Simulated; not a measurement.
Compressing TiO: a fit and a missing row

TiO, Fm-3m, a = 4.281 Å. The program: PBE, PAW, 420 eV, Γ-centred 16×16×16 mesh on 2 atoms, Gaussian smearing 0.10 eV; no spin polarisation. Symmetry fixes shape and atoms, so the cell is only scaled; pressure is positive in compression.

| V (Å³/atom) | P (GPa) |
| --- | --- |
| 8.633 | ? |
| 8.927 | 25.77 |
| 9.221 | 15.71 |
| 9.516 | 7.19 |
| 9.810 | -0.04 |
| 10.104 | -6.17 |
| 10.398 | -11.38 |
| 10.791 | -17.12 |

Question: Take V0 = 9.810 Å³/atom, count pressures from its P0 = -0.04 GPa, fit the third-order Birch–Murnaghan form to the other rows, and predict the missing pressure.

Answer: With the Eulerian strain f = ½[(V0/V)^(2/3) − 1] and y = (P − P0)/[3f(1 + 2f)^(5/2)], the form is the line y = B0 + 1.5 B0 (B0′ − 4) f. Rows (f, y): 0.03245, 226.6; 0.02107, 224.7; 0.01025, 223.5; -0.00975, 220.1; -0.01903, 218.9; -0.03078, 216.8. Means f = 0.0007017, y = 221.77; Σ(Δf)² = 0.003004, ΣΔfΔy = 0.4601; the slope is their ratio. y = 221.7 + 153.2 f GPa, so B0 = 221.7 GPa and B0′ = 4 + 2 × (153.2)/(3 × 221.7) = 4.46. At V = 8.633, f = 0.04447, y = 228.51 and P = 37.68 GPa. The run gave 37.65 GPa, so the fit is 0.03 GPa too high, a small miss on the scale of the series.

Spin polarisation was left out, and a magnetic state may lie lower.

Cost: 8 runs of about 0.3 core-minutes in all, on Intel Xeon 6975P-C (Granite Rapids) (shared hosts).